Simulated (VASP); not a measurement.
# CuI, relaxation of the atoms: which settings are enough?

CuI, P1 (no. 1), 8 atoms in the cell. PBE, relaxation of the atoms; PAW potentials I, Cu (PBE set). VASP 6.6.1.

Wanted: energy within 1 meV/atom; two shortest distances of each atom within 0.01 Å.

POSCAR:
```
CuI
1.0
    6.0630000000      0.0000000000      0.0000000000
    0.0000000000      6.0630000000      0.0000000000
    0.0000000000      0.0000000000      6.0630000000
I Cu
4 4
Direct
    0.0073710000      0.0047460000      0.0010210000
    0.4885300000      0.5057030000      0.0023460000
    0.4972860000      0.0019980000      0.5014120000
    0.0067830000      0.4956820000      0.5034930000
    0.7450060000      0.7434960000      0.7417360000
    0.2602650000      0.2458110000      0.7439040000
    0.2444870000      0.7424190000      0.2473390000
    0.7502720000      0.2601450000      0.2587490000
```

The series start from Force threshold EDIFFG (eV/Å): -0.02; Electronic threshold EDIFF (eV): 1e-6; Relaxation method: conjugate gradient, POTIM 0.5; Mixing and least electronic steps: default. Each series keeps the choices made before it, and each single choice may use up half of a tolerance.

## Force threshold EDIFFG (eV/Å)

| Force threshold EDIFFG (eV/Å) | Energy less reference (meV/atom) | Two shortest distances of each atom, largest deviation (Å) |
|---|---|---|
| -0.1 | 0.3 | 0.014 |
| -0.05 | 0.3 | 0.014 |
| -0.03 | 0.2 | 0.013 |
| -0.02 | 0.0 | 0.004 |
| -0.01 | 0.0 | 0.000 |
| -0.005 | 0.0 | 0.001 |
| -0.002 (reference) | 0.0 | 0.000 |

Chosen: -0.02, the loosest value from which every tighter one stays within half of the tolerance.

## Electronic threshold EDIFF (eV)

| Electronic threshold EDIFF (eV) | Energy less reference (meV/atom) | Two shortest distances of each atom, largest deviation (Å) |
|---|---|---|
| 0.001 | 0.2 | 0.008 |
| 0.0001 | 0.0 | 0.002 |
| 1e-5 | 0.0 | 0.002 |
| 1e-6 | 0.0 | 0.000 |
| 1e-7 (reference) | 0.0 | 0.000 |

Chosen: 0.0001.

## Relaxation method

| Relaxation method | Energy less reference (meV/atom) | Two shortest distances of each atom, largest deviation (Å) | Time (s) |
|---|---|---|---|
| conjugate gradient, POTIM 0.5 | 0.0 | 0.000 | 98 |
| conjugate gradient, POTIM 0.2 | 0.0 | 0.001 | 156 |
| conjugate gradient, POTIM 1.0 | 0.0 | 0.002 | 128 |
| quasi-Newton, POTIM 0.5 | 0.1 | 0.007 | 69 |
| quasi-Newton, POTIM 0.3, 10 steps kept | 0.0 | 0.002 | 119 |
| quasi-Newton, POTIM 0.5, at least 5 electronic steps | 0.2 | 0.009 | 70 |
| damped dynamics, POTIM 0.2, SMASS 0.4 | 0.0 | 0.003 | 103 |
| damped dynamics, POTIM 0.4, SMASS 0.8 | 0.1 | 0.008 | 52 |
| velocity quench, POTIM 0.1 | 0.0 | 0.004 | 42 |

Chosen: velocity quench, POTIM 0.1, the fastest of those that stay within half of the tolerance.

## Mixing and least electronic steps

| Mixing and least electronic steps | Energy less reference (meV/atom) | Two shortest distances of each atom, largest deviation (Å) | SCF iterations | Time (s) |
|---|---|---|---|---|
| default | 0.0 | 0.000 | 44 | 42 |
| MAXMIX 40 | 0.1 | 0.002 | 42 | 38 |
| NELMIN 4 | 0.0 | 0.000 | 47 | 58 |
| NELMIN 4, MAXMIX 40 | 0.1 | 0.002 | 45 | 54 |
| ALGO Fast | 0.2 | 0.007 | 40 | 43 |

Chosen: default; no other choice that stays within half of the tolerance saves 30 % of the time.

## All choices together

| Input | Energy less reference (meV/atom) | Two shortest distances of each atom, largest deviation (Å) |
|---|---|---|
| program defaults (naive) | 0.2 | 0.012 |
| chosen settings | 0.1 | 0.006 |
| reference settings throughout | 0.0 | 0.000 |

The tolerance is met.

## The input

INCAR:
```
PREC = Normal
ENCUT = 350
EDIFF = 1E-4
ISMEAR = 0
SIGMA = 0.05
LREAL = F
LASPH = T
NELM = 100
ALGO = Normal
LWAVE = F
LCHARG = F
IBRION = 3
NSW = 150
ISIF = 2
EDIFFG = -0.02
POTIM = 0.1
KPAR = 8
```

KPOINTS:
```
k-points
0
Gamma
  3 3 3
```

Commands:
```
cat potpaw_PBE.64/I/POTCAR potpaw_PBE.64/Cu/POTCAR > POTCAR
mpirun -np 8 vasp_std > vasp.out
```

Limits: the start was distorted on purpose (atoms moved at random), so the space group given is the start's and not the crystal's.

The chosen input took VASP 6.6.1 42 s on 8 cores (Intel Xeon Platinum 8259CL @ 2.50GHz (Skylake/Cascade Lake)), a shared host.

## An input that fails: ionic step far too long

VASP's message: internal error in: us.F  at line: 1398 internal ERROR SETYLM_AUG: 8 -53 20 20 7 1 -54 If you are not a developer, you should not encounter this problem. Please submit a bug report.

Changes against the starting input:
```
- NELM = 100
- IBRION = 2
- NSW = 150
- POTIM = 0.5
+ NELM = 60
+ IBRION = 3
+ NSW = 30
+ POTIM = 5.0
+ SMASS = 0.4
```
